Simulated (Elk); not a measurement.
# CsBr: equation of state with PBE

The system is CsBr.

```xyz
2
Lattice="0.0000 3.6610 3.6610 3.6610 0.0000 3.6610 3.6610 3.6610 0.0000" Properties=species:S:1:pos:R:3 pbc="T T T"
Cs    0.0000    0.0000    0.0000
Br    3.6610    3.6610    3.6610
```

The cell comes from a database or a generator and needn't be the stable form of this composition.

```yaml
Program: Elk 11.2.3 (patched build)
Task: equation of state
Functional: PBE
Potentials_or_basis: APW+lo converged
rgkmax: 10
k_mesh: 6 × 6 × 6
Occupations: fermi-dirac, width 0.05 eV
Spin: no spin polarisation
Local_orbitals_added_to_the_species_files: "[\"Cs f\"]"
Muffin-tin_radii: Br 2.4, Cs 2.8 bohr
gmaxvr: 20
lmaxapw: 10
lmaxo: 8
nrmtscf: 1.5
nxlo: 2
lorbcnd: yes
nempty: 8
epspot: 1e-06
epsengy: 1e-05
maxscl: 120
tforce: yes
```

```json
{
 "Equilibrium volume": "50.46 Å³/atom",
 "Bulk modulus": "10.4 GPa",
 "Pressure derivative of the bulk modulus": "5.1"
}
```

Energy against volume, from the lowest point:
```
volume (Å³/atom)  energy (meV/atom)
          46.125              14.32
          47.107               8.16
          48.088               3.85
          49.070               1.20
          50.051               0.00
          51.032               0.09
          52.014               1.35
```

All runs of the series together: 4.9 min on 4 threads of Arm Neoverse V1, on a shared host.

The run has no spin-orbit coupling, so splittings on Cs are missing.
